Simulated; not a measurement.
The system is SrMn2P2.

```
Sr Mn P
1.0
     3.85173    0.00000    0.00000
    -1.92586    3.33569    0.00000
     0.00000    0.00000    7.12575
Sr Mn P
1 2 2
Direct
  0.00000 0.00000 0.00000
  0.33333 0.66667 0.61223
  0.66667 0.33333 0.38777
  0.33333 0.66667 0.29406
  0.66667 0.33333 0.70594
```

The cell is a database's computed one.

```yaml
Program: an electronic-structure code
Task: relaxation of cell and atoms
Functional: PBEsol
Potentials_or_basis: built-in PAW
Cutoff: "420 eV (not typed: the program's choice for these potentials)"
k_mesh: 8 × 8 × 4
Occupations: fermi-dirac, width 0.05 eV
Spin: collinear spin, ferromagnetic start
Starting_moments: "[0.0, 4.0, 4.0, 0.0, 0.0] μB"
```

At the start: volume 18.31 Å³/atom.

Question: How do energy, volume and symmetry change on relaxing?

Answer: It ends after 6 steps and the volume is 17.33 Å³/atom (-5.3 %); space group P-3m1 (No. 164, to 0.05 Å); moment 3.52 μB per cell.

Step by step:
| step | energy change (eV) | largest force (eV/Å) | volume (Å³) |
| --- | --- | --- | --- |
| 1 | 0.0000 | 0.2682 | 91.55 |
| 2 | -0.0607 | 0.4230 | 87.33 |
| 3 | -0.0832 | 0.0739 | 86.41 |
| 4 | -0.0840 | 0.0134 | 86.70 |
| 5 | -0.0840 | 0.0020 | 86.66 |
| 6 | -0.0834 | 0.0020 | 86.66 |

Final structure:
```
Sr Mn P
1.0
     3.76838    0.00000    0.00000
    -1.88419    3.26351    0.00000
     0.00000    0.00000    7.04672
Sr Mn P
1 2 2
Direct
  0.00000 0.00000 0.00000
  0.33333 0.66667 0.61089
  0.66667 0.33333 0.38911
  0.33333 0.66667 0.29496
  0.66667 0.33333 0.70504
```

Caveat: the plane-wave basis is chosen anew once the cell has moved, so the energies of steps on either side of that aren't comparable; only a ferromagnetic start was run, and an antiferromagnetic order may lie lower in energy; the PAW data sets come from PBE, with cores solved anew for the run's functional, which leaves a small shift of forces and pressure.

Timing: the PBEsol cell relaxation behind this (5 atoms in its input) needed 39 s of wall time on 2 threads of Intel Xeon Platinum 8375C (Ice Lake), with a peak memory of 0.67 GiB. Command: `dft run input.yaml --threads 2 --pin off --max-ram 5632MiB --backend cpu --events-out ev --progress --plain --runs-dir out`. The host was shared with other jobs. The program was a development build.
